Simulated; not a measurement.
Method: DFT PBE, scalar-relativistic, plane waves, PAW. Settings: cutoff 420 eV, Γ-centred meshes no coarser than 0.19 Å⁻¹ for metals and 0.3 Å⁻¹ for insulators (2π included), Gaussian smearing.

Temperature and zero-point effects are left out. Larger cells and other orderings weren't all tried, so the list isn't exhaustive. For metals, differences of a few meV/atom aren't resolved. Magnetic atoms first started from parallel or listed moments, and other orders weren't tried. The functional can misorder magnetic and non-magnetic phases.

(1) Which is lower for YCo2, the fluorite or the cubic Laves (C15) structure, and by how much?

Results:

(1) The cubic Laves (C15) structure, by 1153 meV/atom. It takes 15.4 Å³/atom against 19.0.

Time and hardware: 4 of the runs behind this (PBE cell relaxation) took 13 s to 3.1 min of wall time each, on 1 to 4 threads of Arm Neoverse V1 or Intel Xeon 6975P-C (Granite Rapids). Shared hosts; development build.
